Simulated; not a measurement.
# MoSe2: energy along a strain

MoSe2, P-6m2, a = 3.283 Å, c = 17.578 Å. The cell holds a free layer, 14 Å of vacuum away from its images, not a bulk crystal. The program: PBE+D3(BJ), PAW, 420 eV, Γ-centred 9×9×2 mesh on 3 atoms, Gaussian smearing 0.05 eV; no spin polarisation. Cell vectors (Å): 3.283 0.000 0.000; -1.641 2.843 0.000; 0.000 0.000 17.578. The cell is strained by x per cent times the pattern (1 1 0 0 0 0) in the order xx yy zz yz xz xy (engineering shears), with fractional coordinates held. y is the free energy over the start, V0 = 54.686 Å³/atom.

| x (%) | y (meV/atom) |
| --- | --- |
| -2.00 | ? |
| -1.50 | 7.93 |
| -1.00 | 3.44 |
| -0.50 | 0.82 |
| 0.00 | 0.00 |
| 0.50 | 0.92 |
| 1.00 | 3.50 |
| 1.50 | 7.68 |
| 1.75 | 10.36 |
| 2.00 | 13.41 |

Q: Fit y = c1 x + c2 x² + c3 x³ to the other rows, get the stiffness along the pattern, and predict the missing energy.

A: Least squares on the rows shown. y = 0.1173 x + 3.470 x² − 0.08827 x³. The clamped-ion stiffness p·C·p = 2 × 34.70 eV × 160.2 / 54.686 Å³ = 203 GPa; c1 is there for the stress left in the start, which by itself gives a slope of 0.12 meV/atom per %. The vacuum dilutes this figure; times the height of the cell it is 357 N/m for the layer. At x = -2.00 the fit asked for gives 14.35 meV/atom. The run gave 14.36 meV/atom, so the fit is 0.01 meV/atom too low, a small miss on the scale of the series.

This form isn't the usual stable structure of the compound.

Cost: 10 runs of about 1.5 core-minutes in all, on Intel Xeon Platinum 8259CL (Skylake/Cascade Lake) (shared hosts).